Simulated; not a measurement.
**Kick test of a cell of Zr₃AlN**

It was relaxed at this level from a Materials Project cell.

Theory: DFT PBE, scalar-relativistic, plane waves, PAW. Plane waves to 420 eV, a k mesh through Γ of 12×12×4 on the computed 10-atom cell and Gaussian smearing (0.10 eV); no spin polarisation.

The cell below (10 atoms, space group Cmcm (No. 63)) is relaxed within its symmetry.

```
CELL_PARAMETERS angstrom
1.68605 -5.78104 0.00000
1.68605 5.78104 0.00000
0.00000 0.00000 9.01002
ATOMIC_POSITIONS crystal
Zr 0.45543 0.54457 0.25000
Zr 0.54457 0.45543 0.75000
Zr 0.12655 0.87345 0.04230
Zr 0.87345 0.12655 0.95770
Zr 0.87345 0.12655 0.54230
Zr 0.12655 0.87345 0.45770
Al 0.24731 0.75269 0.75000
Al 0.75269 0.24731 0.25000
N 0.50000 0.50000 0.00000
N 0.50000 0.50000 0.50000
```

For the test it was strained at random (σ = 1.5 % a component), the atoms were moved at random (σ = 0.10 Å), and all was relaxed again on a coarse 6×6×4 mesh (in the run’s order of axes) with 0.20 eV smearing, with no symmetry imposed.

Question: Is the structure stable against such a distortion?

Answer: It returns, within 1 meV/atom of the unmoved cell on that mesh and with the same symmetry when read at 0.1 Å. No instability shows in this cell; modes of other wave vectors, which need another repeat, aren't tested.

Wall-clock times with 10 atoms in the input, where recorded: PBE single point, 14 s; PBE cell relaxation (2 runs), 4.2 to 5 min each. They ran on one thread of Intel Xeon Platinum 8488C (Sapphire Rapids). The times give a sense of scale, and aren't a controlled comparison. The hosts were shared with other jobs. The program was a development build.
